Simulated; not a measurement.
Crystal: Ga2AsP.

```xyz
4
Lattice="1.9651 1.1346 6.4173 -1.9651 1.1346 6.4173 0.0000 -2.2691 6.4173" Properties=species:S:1:pos:R:3 pbc="T T T"
As    0.0000    0.0000   16.8466
Ga    0.0000    0.0000    9.5779
Ga    0.0000    0.0000    0.0471
P     0.0000    0.0000    7.2190
```

The cell comes from a database or a generator and needn't be the stable form of this composition.

Base run:

- Program: an electronic-structure code
- Functional: LDA
- Potentials or basis: built-in PAW
- Cutoff: 420 eV
- Density cutoff: 1680 eV
- k mesh: 8 × 8 × 8
- Occupations: fermi-dirac, width 0.05 eV
- Spin: no spin polarisation

Its results: band gap on the k mesh 0.80 eV, direct; pressure -2.5 GPa; largest force 0.009 eV/Å.

**Question.** The run is repeated on the same cell with these changes: functional from LDA to r2SCAN; cutoff from 420 eV to 500 eV; density cutoff from 1680 eV to 2000 eV. What comes out?

**Answer.** Band gap on the k mesh 1.46 eV, direct; pressure 0.0 GPa; largest force 0.016 eV/Å.

r2SCAN gives the wider gap, since meta-GGAs in the generalised Kohn-Sham scheme recover part of the derivative discontinuity.

Caveats: the PAW data sets come from PBE, with cores solved anew for the run's functional, which leaves a small shift of forces and pressure.

Not every run made on this cell is shown here.

Wall-clock times with 4 atoms in the input: LDA band structure, 28 s; r2SCAN band structure, 37 s. They ran on one thread of Intel Xeon at 2.3 GHz. Launch command: `dft run input.yaml --threads 1 --pin off --max-ram 3584MiB --backend cpu --events-out ev --progress --plain --runs-dir out`. This isn't a like-for-like benchmark. The hosts were shared, and the program was a development build.
